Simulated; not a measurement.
## Al3Os2 under changes of volume

One of the cells (13.664 Å³/atom); the others are scaled copies at fixed shape and fractional positions:

```
CELL_PARAMETERS angstrom
-1.55424 1.55424 7.07045
1.55424 -1.55424 7.07045
1.55424 1.55424 -7.07045
ATOMIC_POSITIONS crystal
Os 0.60736 0.60736 0.00000
Os 0.39264 0.39264 0.00000
Al 0.80423 0.80423 0.00000
Al 0.19577 0.19577 0.00000
Al 0.00000 0.00000 0.00000
```

The cell comes from a database or a generator and needn't be the stable form of this composition.

- Program: an electronic-structure code
- Functional: PBE
- Potentials or basis: built-in PAW
- Cutoff: 420 eV (not typed: the program's choice for these potentials)
- k mesh: 12 × 12 × 12
- Occupations: fermi-dirac, width 0.05 eV
- Spin: no spin polarisation

```tsv
volume (Å³/atom)	energy over the lowest point (meV/atom)	pressure (GPa)	largest force (eV/Å)
12.844	67.60	20.8	0.572
13.117	37.24	14.9	0.453
13.391	16.47	9.6	0.342
13.664	4.34	4.8	0.243
13.937	0.00	0.4	0.184
14.210	?	?	?
14.484	11.63	-7.0	0.074
```

Question: What does the run at 14.210 Å³/atom give?

Answer: Energy over the lowest point 2.66 meV/atom; pressure -3.5 GPa; largest force 0.127 eV/Å.

Worked out: A Birch-Murnaghan fit of order 3 (a polynomial in V^(-2/3)) to the other rows has its minimum at 13.97 Å³/atom with B0 = V·E''(V) = 207 GPa and B' = 4.3 at fixed shape and positions, which overstates the stiffness. It gives 2.65 meV/atom at 14.210 Å³/atom, against the run's 2.66, and -dE/dV = -3.5 GPa, against -3.5.

Energies are extrapolated to zero smearing.

Run times: 7 timed runs behind this (PBE single point; inputs of 5 atoms) took 4.1 to 7.4 s of wall time each (median 4.7 s), on 2 threads of AMD EPYC 7B13 (Zen 3). Launch command: `dft run input.yaml --threads 2 --pin off --max-ram 5120MiB --backend cpu --events-out ev --progress --plain --runs-dir out`. The hosts were shared, and the program was a development build.
